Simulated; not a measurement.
Geometry optimisation: input, command and trajectory.

```yaml
crystal:
  lattice:
    - [2.4891537177, -5.9936925656, 0.0]
    - [2.4891537177, 5.9936925656, 0.0]
    - [0.0, 0.0, 4.1016722002]
  atoms:
    - { symbol: Ba, position: [0.1395199469, 0.8604800531, 0.25] }
    - { symbol: Ba, position: [0.8604800531, 0.1395199469, 0.75] }
    - { symbol: Si, position: [0.4423519789, 0.5576480211, 0.25] }
    - { symbol: Si, position: [0.5576480211, 0.4423519789, 0.75] }
basis:
  ecutwfc: 420
kpoints:
  mp_grid: { grid: [10, 10, 10] }
hamiltonian:
  xc: pbe
scf:
  occupations: { method: gaussian, width: 0.1 }
output:
  forces: true
  stress: true
  eigenvalues: true
relax:
  adjacent_minimum: "off"
  f_tol: 0.01
  max_steps: 30
  cell: { stress_tol: 0.1, fix: [volume] }
```

```bash
dft run input.yaml --threads 1 --pin off --max-ram 2560MiB --backend cpu --events-out ev --progress --plain --runs-dir out
```

Level of theory: DFT PBE, scalar-relativistic, plane waves, PAW.

The volume is held at 0.97 times that of the relaxed cell.

Of 4 frames 3 are shown, positions in Å and forces in eV/Å; the SCF threshold varies from step to step. Steps run on the plane waves of an earlier cell, with a Pulay correction in the pressure. The basis is chosen afresh for the last frame, the zero of the energies, and at times for earlier ones too; energy and pressure step there, also at an unchanged geometry.

```xyz
4
Lattice="2.4892 -5.9937 0.0000 2.4892 5.9937 0.0000 0.0000 0.0000 4.1017" Properties=species:S:1:pos:R:3:forces:R:3 pbc="T T T" step=1 free_energy_over_end_meV_per_atom=0.49 pressure_GPa=1.25
Ba    2.4892    4.3212    1.0254    0.0000   -0.0851    0.0000
Ba    2.4892   -4.3212    3.0763    0.0000    0.0851    0.0000
Si    2.4892    0.6910    1.0254    0.0000    0.0548    0.0000
Si    2.4892   -0.6910    3.0763    0.0000   -0.0548    0.0000
4
Lattice="2.4899 -5.9909 0.0000 2.4899 5.9909 0.0000 0.0000 0.0000 4.1025" Properties=species:S:1:pos:R:3:forces:R:3 pbc="T T T" step=2 free_energy_over_end_meV_per_atom=0.01 pressure_GPa=1.07
Ba    2.4899    4.2981    1.0256    0.0000    0.0055    0.0000
Ba    2.4899   -4.2981    3.0768    0.0000   -0.0055    0.0000
Si    2.4899    0.6938    1.0256    0.0000    0.0129    0.0000
Si    2.4899   -0.6938    3.0768    0.0000   -0.0129    0.0000
4
Lattice="2.4912 -5.9873 0.0000 2.4912 5.9873 0.0000 0.0000 0.0000 4.1026" Properties=species:S:1:pos:R:3:forces:R:3 pbc="T T T" step=4 free_energy_over_end_meV_per_atom=0.00 pressure_GPa=1.08
Ba    2.4912    4.2971    1.0257    0.0000    0.0008    0.0000
Ba    2.4912   -4.2971    3.0770    0.0000   -0.0008    0.0000
Si    2.4912    0.6950    1.0257    0.0000    0.0006    0.0000
Si    2.4912   -0.6950    3.0770    0.0000   -0.0006    0.0000
```

It took 89 s on 1 thread of Arm Neoverse V2 (shared host), peak memory 0.65 GiB.